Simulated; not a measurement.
A 5-atom cell of CsCdF₃ (Pm-3m) from a materials database, relaxed with r2SCAN, was run in a PAW code under altered settings. All numbers are computed, without spin polarisation but where a row says otherwise.

```
Cs Cd F
1.0
     4.47636    0.00000    0.00000
     0.00000    4.47636    0.00000
     0.00000    0.00000    4.47636
Cs Cd F
1 1 3
Direct
  0.00000 0.00000 0.00000
  0.50000 0.50000 0.50000
  0.00000 0.50000 0.50000
  0.50000 0.00000 0.50000
  0.50000 0.50000 0.00000
```

The base run's other keys:
```yaml
kpoints:
  mp_grid: { grid: [4, 4, 4] }
hamiltonian:
  xc: pbesol
scf:
  occupations: { method: fixed }
  n_extra_bands: 5
```

It takes 7 iterations with 1743 plane waves at 420 eV and 10 k points, and leaves a mean stress of -0.61 GPa. The gap over this mesh is 3.209 eV. It ran on 4 threads of Arm Neoverse N1, with other jobs on the host.

Outcomes, with energy and stress as changes against the base:

| setting | outcome | ΔF (meV/atom) | Δ mean stress (GPa) | gap on the mesh (eV) | iterations | wall time |
| --- | --- | --- | --- | --- | --- | --- |
| basis.xc_grid: 1 | converged | -0.1 | 0.00 | 3.209 | 7 | 1.1 s |
| scf.eigensolver.kind: dense | cut off | – | – | – | 3 | 66 s |
| scf.mixing.preconditioner: resta | converged | 0.0 | 0.00 | 3.209 | 7 | 1.1 s |
| scf.occupations: methfessel_paxton 0.05 | converged | 0.0 | 0.00 | 3.209 | 7 | 1.1 s |
| scf.convergence.dr2_threshold: 1e-12 | converged | 0.0 | 0.00 | 3.209 | 10 | 1.3 s |
| hamiltonian.xc: lda | converged | – | -3.60 | 3.079 | 7 | 1 s |
| basis.ecutrho_ratio: 12 | converged | 0.0 | 0.00 | 3.209 | 7 | 1.4 s |
| scf.occupations: cold 0.05 | converged | 0.0 | 0.00 | 3.209 | 7 | 1.1 s |
| kpoints.mp_grid.grid: [5, 5, 5] | converged | 0.0 | 0.00 | 3.415 | 7 | 1.1 s |
| scf.occupations: methfessel_paxton 0.2 | converged | 0.0 | 0.00 | 3.209 | 7 | 1.1 s |
| crystal.symmetry.detect: false | converged | 0.0 | 0.00 | 3.209 | 7 | 3.7 s |

A dash marks a value that wasn't obtained or can't be compared. «Cut off» means the job's short time limit, which needn't be the setting's fault. Stress is positive in compression. The base took 1.1 s.

- scf.eigensolver.kind: dense. The run had no result when its short time limit came, after 3 iterations (the base needs 7).
- hamiltonian.xc: lda. The mean stress moves by -3.60 GPa and the gap on the mesh by -0.130 eV (to 3.079). It's another functional on the same cell, so totals aren't comparable.
- kpoints.mp_grid.grid: [5, 5, 5]. The free energy moves by 0.0 meV an atom, the mean stress by 0.00 GPa and the gap on the mesh by +0.206 eV (to 3.415). The gap changes mostly because other points are sampled; a mesh that misses a band edge overestimates it. 

Within 1 meV an atom, 0.1 GPa and 0.005 eV of the base stay: basis.xc_grid: 1; scf.mixing.preconditioner: resta; scf.occupations: methfessel_paxton 0.05; scf.convergence.dr2_threshold: 1e-12; basis.ecutrho_ratio: 12; scf.occupations: cold 0.05; scf.occupations: methfessel_paxton 0.2; crystal.symmetry.detect: false.

Spin-orbit coupling is left out.
